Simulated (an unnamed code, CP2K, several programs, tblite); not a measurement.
Energy against volume for CaHCl (started from an entry of an open crystallographic database) with hydrogen sites as listed, at fixed shape and fractional coordinates, computed by several methods (PBE and r2SCAN, where shown, with plane waves in the unnamed code); the cell shown is that of r2SCAN+rVV10. With free coordinates or axes held, a curve is too stiff, and on another method's shape its minimum isn't the method's own volume. The symmetry is P4/nmm (No. 129, tetragonal); a = 3.799 Å, c = 6.808 Å in the conventional setting, 16.37 Å³ an atom. Ca has 4 H at 2.31 Å and 5 Cl at 2.89–3.11 Å; H has 4 Ca at 2.31 Å and 4 Cl at 3.04 Å; Cl has 5 Ca at 2.89–3.11 Å and 4 H at 3.04 Å. The values are computed, spin-unpolarised, and not measurements. Energies count from each curve's lowest point; fits are third-order Birch-Murnaghan.

```cif
data_structure
_symmetry_space_group_name_H-M 'P4/nmm:1'
_symmetry_Int_Tables_number 129
_cell_length_a 3.7990
_cell_length_b 3.7990
_cell_length_c 6.8076
_cell_angle_alpha 90.000
_cell_angle_beta 90.000
_cell_angle_gamma 90.000
_cell_volume 98.25
loop_
_atom_site_label
_atom_site_type_symbol
_atom_site_symmetry_multiplicity
_atom_site_Wyckoff_symbol
_atom_site_fract_x
_atom_site_fract_y
_atom_site_fract_z
_atom_site_occupancy
Ca1 Ca 2 c 0.00000 0.50000 0.19355 1
H1 H 2 a 0.00000 0.00000 0.00000 1
Cl1 Cl 2 c 0.00000 0.50000 0.65090 1
```

GFN1-xTB (tblite), on the shape of the cell shown, as a cluster of 108 atoms at the zone centre:
```
V (Å³/atom)  E (meV/atom)
     14.410          0.00
     15.392         17.88
     16.375         50.13
     17.357         92.18
     18.340        140.76
```
The lowest point is an end point, so the minimum isn't bracketed.

light PBE (260 eV, its own mesh), on the shape of the cell shown:
```
V (Å³/atom)  E (meV/atom)
     15.065         36.41
     15.720         14.48
     16.375          3.17
     17.030          0.00
     17.685          2.98
     18.340         11.96
```
V₀ = 17.00 Å³ an atom and B₀ = 42 GPa.

PBE/SZV (CP2K), on the shape of the cell shown:
```tsv
V (Å³/atom)	E (meV/atom)
14.410	301.90
15.392	172.23
16.375	85.41
17.357	30.64
18.340	0.00
```
The lowest point is an end point, so the minimum isn't bracketed.

GFN2-xTB (tblite), on the shape of the cell shown, as a cluster of 108 atoms at the zone centre:
```tsv
V (Å³/atom)	E (meV/atom)
14.410	0.00
15.392	33.26
16.375	72.48
17.357	114.53
18.340	157.49
```
This method gives a far smaller gap than DFT, or none.
The lowest point is an end point, so the minimum isn't bracketed.

PBE/DZVP (CP2K), on the shape of the cell shown:
```csv
V (Å³/atom),E (meV/atom)
14.410,69.87
15.392,21.37
16.375,0.46
17.357,0.00
18.340,14.78
```
V₀ = 16.88 Å³ an atom and B₀ = 49 GPa.

Wall times, where recorded: PBE single point in the unnamed code (6 runs, 6 atoms), 0.51 to 0.71 s each on 2 threads. They ran on Arm Neoverse V2. The times give a sense of scale. The hosts were shared, so the times are rough. The unnamed code was a development build.
